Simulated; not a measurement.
**CuPd under changes of volume**

One of the cells (13.408 Å³/atom); the others are scaled copies at fixed shape and fractional positions:

```xyz
2
Lattice="1.3546 0.7821 4.2190 -1.3546 0.7821 4.2190 0.0000 -1.5641 4.2190" Properties=species:S:1:pos:R:3 pbc="T T T"
Pd    0.0000    0.0000    6.3284
Cu    0.0000    0.0000    0.0000
```

The cell comes from a database or a generator and needn't be the stable form of this composition.

* Program: an electronic-structure code
* Functional: HSE06
* Potentials or basis: built-in PAW
* Cutoff: 420 eV (not typed: the program's choice for these potentials)
* k mesh: 8 × 8 × 8
* Occupations: fermi-dirac, width 0.05 eV
* Spin: no spin polarisation

```csv
volume (Å³/atom),energy over the lowest point (meV/atom),pressure (GPa)
12.604,44.10,14.8
12.872,23.19,10.3
13.140,?,?
13.408,1.94,2.7
13.676,0.00,-0.4
13.945,2.96,-3.1
14.213,10.22,-5.5
```

Question: What does the run at 13.140 Å³/atom give?

Answer: Energy over the lowest point 9.43 meV/atom; pressure 6.3 GPa.

Worked out: A Birch-Murnaghan fit of order 3 (a polynomial in V^(-2/3)) to the other rows has its minimum at 13.64 Å³/atom with B0 = V·E''(V) = 151 GPa and B' = 5.5 at fixed shape and positions, which overstates the stiffness. It gives 9.42 meV/atom at 13.140 Å³/atom, against the run's 9.43, and -dE/dV = 6.3 GPa, against 6.3.

Energies are extrapolated to zero smearing.

Caveats: the PAW data sets come from PBE, with cores solved anew for the run's functional, which leaves a small shift of forces and pressure; the thresholds are loose for stress.

Cost: 7 timed runs behind this (HSE06 single point; inputs of 2 atoms) took 28 to 45 s of wall time each (median 32 s), on one NVIDIA H100 GPU, with 2 threads of AMD EPYC 7R13 (Zen 3). The hosts were shared, and the program was a development build.
